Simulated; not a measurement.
**PdPt under changes of volume**

One of the cells (15.117 Å³/atom); the others are scaled copies at fixed shape and fractional positions:

```
Pt Pd
1.0
     1.38340    0.79871    4.56037
    -1.38340    0.79871    4.56037
     0.00000   -1.59741    4.56037
Pt Pd
1 1
Direct
  0.50000 0.50000 0.50000
  0.00000 0.00000 0.00000
```

The cell comes from a database or a generator and needn't be the stable form of this composition.

- Program: an electronic-structure code
- Functional: r2SCAN
- Potentials or basis: all-electron LAPW, scalar-relativistic
- Cutoff: 272 eV (chosen from the basis error)
- Basis error allowed: 0.001 eV/atom
- k mesh: 11 × 11 × 11
- Occupations: fermi-dirac, width 0.05 eV
- Spin: no spin polarisation

```csv
volume (Å³/atom),energy over the lowest point (meV/atom),pressure (GPa)
14.210,38.07,15.6
14.512,14.90,9.4
14.814,2.63,4.0
15.117,0.00,-0.8
15.419,5.86,-5.0
15.721,19.19,-8.7
16.024,?,?
```

Q: What does the run at 16.024 Å³/atom give?

A: Energy over the lowest point 39.07 meV/atom; pressure -12.0 GPa.

Worked out: A Birch-Murnaghan fit of order 3 (a polynomial in V^(-2/3)) to the other rows has its minimum at 15.05 Å³/atom with B0 = V·E''(V) = 230 GPa and B' = 5.3 at fixed shape and positions, which overstates the stiffness. It gives 39.17 meV/atom at 16.024 Å³/atom, against the run's 39.07, and -dE/dV = -12.2 GPa, against -12.0.

Energies are extrapolated to zero smearing.

Time and hardware: 7 timed runs behind this (r2SCAN single point; inputs of 2 atoms) needed 88 s to 2.2 min of wall time each (median 1.7 min), on one thread of Intel Xeon at 2.7 GHz. Launch command: `dft run input.yaml --threads 1 --pin off --max-ram 3072MiB --backend cpu --events-out ev --progress --plain --runs-dir out`. The hosts were shared, and the program was a development build.
